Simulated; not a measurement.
# HfPt at several levels of theory

One geometry, relaxed with PBE, and single points on it; plane waves with PAW potentials, scalar-relativistic unless the row names spin-orbit coupling. No spin polarisation. Meshes are on the primitive cell of 2 atoms. Gaps are the least over mesh and band path; pressure is positive in compression. Smearing is Gaussian, 0.10 eV.

```cif
data_structure
_symmetry_space_group_name_H-M 'Pm-3m'
_symmetry_Int_Tables_number 221
_cell_length_a 3.3346
_cell_length_b 3.3346
_cell_length_c 3.3346
_cell_angle_alpha 90.000
_cell_angle_beta 90.000
_cell_angle_gamma 90.000
_cell_volume 37.08
loop_
_atom_site_label
_atom_site_type_symbol
_atom_site_symmetry_multiplicity
_atom_site_Wyckoff_symbol
_atom_site_fract_x
_atom_site_fract_y
_atom_site_fract_z
_atom_site_occupancy
Hf1 Hf 1 a 0.00000 0.00000 0.00000 1
Pt1 Pt 1 b 0.50000 0.50000 0.50000 1
```

```csv
level,cutoff (eV),k mesh,gap (eV),pressure (GPa),rough cost with bands (core-min)
PBE,420,12×12×12,0,0.0,0.29
```

Problem. What do r2SCAN, PBE with spin-orbit coupling, PBEsol give on the same cell?

Solution.
```csv
level,cutoff (eV),k mesh,gap (eV),pressure (GPa),rough cost with bands (core-min)
r2SCAN,500,12×12×12,0,-3.3,0.5
PBE with spin-orbit coupling,420,12×12×12,0,-0.5,0.7
PBEsol,420,12×12×12,0,-6.7,0.29
```

Spin-orbit coupling is left out except in a row that names it, which matters for the bands of heavy elements.